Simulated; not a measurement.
NbRh₃, DFT, LDA, all-electron PAW with datasets made for the crystal, scalar-relativistic, run on 1 thread of Arm Neoverse V2 on a shared host.

The cell comes from COD entry 1539040, which wasn't checked; take it as a given geometry. The listed cell was then made from it by scaling, straining or moving an atom.

Command: `dft run input.yaml --threads 1 --pin off --max-ram 4096MiB --backend cpu --events-out ev --progress --plain --runs-dir out`

```yaml
crystal:
  lattice:
    - [3.8825437908, 0.0, 0.0]
    - [0.0, 3.8825437908, 0.0]
    - [0.0, 0.0, 3.8825437908]
  atoms:
    - { symbol: Nb, position: [0.0, 0.0, 0.0] }
    - { symbol: Rh, position: [0.0, 0.5, 0.5] }
    - { symbol: Rh, position: [0.5, 0.0, 0.5] }
    - { symbol: Rh, position: [0.5, 0.5, 0.0] }
kpoints:
  mp_grid: { grid: [9, 9, 9] }
scf:
  occupations: { method: fermi_dirac, width: 0.05 }
hamiltonian:
  xc: lda
  pseudopotentials: { kind: all_electron, datasets: crystal }
output:
  forces: true
  stress: true
  eigenvalues: true
  efg: { contact_densities: true }
```

(1) How large is the problem that the program sets up?

(2) Estimate the wall time and the peak memory.

(3) And the same cell and mesh by frozen-core PAW, asked for forces, stress, eigenvalues, efg, write_density, write_potential, elf, on the same hardware?

Results:

(1) 35 irreducible k-points, 619 plane waves at Γ, 29 bands.

(2) 24 s of wall time for 11 SCF iterations, with a peak of 0.87 GiB. Times on shared machines scatter by tens of per cent.

(3) 5.4 s, peak memory 0.41 GiB.
